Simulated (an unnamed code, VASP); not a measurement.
## In2Se3: VASP beside the unnamed code

INCAR

```
SYSTEM = In2Se3
PREC     = Accurate       ! precision mode
ENCUT    = 520            ! plane-wave cutoff, eV
EDIFF    = 1E-7           ! SCF threshold, eV
ISMEAR   = -1             ! smearing method
SIGMA    = 0.05           ! smearing width, eV
LREAL    = .FALSE.        ! projectors in reciprocal space
LASPH    = .TRUE.         ! aspherical terms in the spheres
NELM     = 100            ! most SCF steps
ALGO     = Normal         ! electronic algorithm
ISIF     = 2              ! what is computed and relaxed
LWAVE    = .FALSE.        ! write WAVECAR
LCHARG   = .FALSE.        ! write CHGCAR
GGA      = PE             ! functional
NBANDS   = 30             ! bands
```

The input KPOINTS:

```
Automatic mesh
0
G
  8 8 3
  0 0 0
```

POSCAR

```
In2Se3
1.0
    3.9754087609      0.0000000000      0.0000000000
    1.9860987340      3.4440312671      0.0000000000
    0.0164400351      0.0283337680      9.8640783640
In Se
2 3
Direct
    0.6668480600      0.6658312300      0.1896293000
    0.3331519400      0.3341687700      0.8103707000
    0.6665612000      0.6688156900      0.6763452800
    0.3334388000      0.3311843100      0.3236547200
    0.0000000000      0.0000000000      0.0000000000
```

input.yaml

```yaml
crystal:
  lattice:
    - [3.9754087609, 0.0, 0.0]
    - [1.986098734, 3.4440312671, 0.0]
    - [0.0164400351, 0.028333768, 9.864078364]
  atoms:
    - { symbol: In, position: [0.66684806, 0.66583123, 0.1896293] }
    - { symbol: In, position: [0.33315194, 0.33416877, 0.8103707] }
    - { symbol: Se, position: [0.6665612, 0.66881569, 0.67634528] }
    - { symbol: Se, position: [0.3334388, 0.33118431, 0.32365472] }
    - { symbol: Se, position: [0.0, 0.0, 0.0] }
hamiltonian:
  xc: pbe
  pseudopotentials: { kind: paw }
kpoints:
  mp_grid: { grid: [8, 8, 3] }
scf:
  occupations: { method: fermi_dirac, width: 0.05 }
output:
  forces: true
  stress: true
  eigenvalues: true
```

The cell comes from a database or a generator and needn't be the stable form of this composition.

Alike in both runs: task single point; functional PBE; k mesh 8 × 8 × 3; occupations fermi-dirac, width 0.05 eV; no spin polarisation.

|  | VASP | unnamed code |
| --- | --- | --- |
| version | VASP 6.6.1 | unnamed code |
| potentials or method | VASP PAW PBE potentials, release 64 (In_d, Se) | unnamed-code PAW |
| plane-wave cutoff (eV) | 520 | 420 |
| valence electrons in the cell | 44 | 74 |

VASP gave:

* gap on the k mesh at the Fermi level (eV): 0.22
* least direct gap on the mesh (eV): 0.57
* pressure (GPa): 1.9
* largest component of the traceless stress (GPa): 0.13
* rms of the force components (eV/Å): 0.106

What did the unnamed code give for the same quantities?

gap on the k mesh at the Fermi level (eV): 0.23; least direct gap on the mesh (eV): 0.58; pressure (GPa): 1.8; largest component of the traceless stress (GPa): 0.11; rms of the force components (eV/Å): 0.105.

Atom by atom the forces differ by 0.003 eV/Å (rms over components). With one functional, cell and mesh, what is left measures potentials, basis and numerics. The two sets of potentials don't hold the same shells in valence.

Caveats: spin-orbit coupling is left out, which moves the levels of the heavy elements; an odd mesh through Γ misses points on the zone boundary, where band edges often lie (VASP); odd divisions of the mesh miss points on the zone boundary, where band edges often lie, so the gap on the mesh can be too wide (unnamed code). A hybrid or GW would open this gap; PBE tends to underestimate it.

How long it took:

- unnamed code: 15 s of wall time on 2 threads of an Intel Xeon at 2.7 GHz, started by `dft run input.yaml --threads 2 --pin off --max-ram 5120MiB --backend cpu --events-out ev --progress --plain --runs-dir out`.

Each run was timed once on a shared host, so it is rough. A time includes anything else that the run computed. The unnamed code was a development build.
